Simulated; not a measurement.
# CuCl: levels along high-symmetry lines

```
CELL_PARAMETERS angstrom
3.91000 0.00000 0.00000
-1.95500 3.38616 0.00000
0.00000 0.00000 6.42000
ATOMIC_POSITIONS crystal
Cu 0.33333 0.66667 0.00000
Cu 0.66667 0.33333 0.50000
Cl 0.33333 0.66667 0.38500
Cl 0.66667 0.33333 0.88500
```

Atoms are numbered in the order listed.

The geometry is COD entry 9008865, unchecked; take it as a test cell.

The calculation used DFT, PBEsol, all-electron LAPW, scalar-relativistic.

Numerical set-up: a Γ-centred 12×12×7 k mesh, Fermi–Dirac smearing of 0.03 eV, basis error target 1 meV/atom, no spin polarisation.

Points in fractions of the reciprocal vectors of this cell: Γ (0, 0, 0), M (0.5, 0, 0), K (0.333, 0.333, 0), A (0, 0, 0.5), L (0.5, 0, 0.5), H (0.333, 0.333, 0.5). The path joins them by straight lines in the order Γ–M–K–Γ–A–L–H–A–L; legs that retrace an earlier one aren't tabulated. Energies are in eV from the top of the valence band.

(1) List the levels at K between -14 and 5.5 eV.

(2) List the levels at M between -14 and 5.5 eV.

(3) List the levels at L between -14 and 5.5 eV.

(4) What is the band gap?

## Answers

(1) -5.70 (×2), -5.60, -5.17, -4.92 (×2), -1.58, -1.49 (×2), -1.43, -1.12, -0.98 (×2), -0.98, -0.78 (×2), 4.37 (×2), 4.59.

(2) -6.20, -5.90, -5.20, -4.87, -4.72, -4.68, -1.53, -1.45, -1.31, -1.28, -1.23, -1.18, -1.00 (×2), -0.58, -0.57, 3.11, 3.79, 4.64, 5.44.

(3) -6.27 (×2), -4.78 (×2), -4.72 (×2), -1.32 (×2), -1.26 (×2), -1.26 (×2), -0.80 (×2), -0.77 (×2), 3.16 (×2), 5.05 (×2).

(4) 0.34 eV, direct at Γ (so small a gap may close at points that the mesh and path miss).

The run behind this (4 atoms in its input) took 2.5 min of wall time on one thread of Arm Neoverse V2, with a peak memory of 0.6 GiB. Launch command: `dft run input.yaml --threads 1 --pin off --max-ram 6144MiB --backend cpu --events-out ev --progress --plain --runs-dir out`. The host was shared, and the program was a development build.
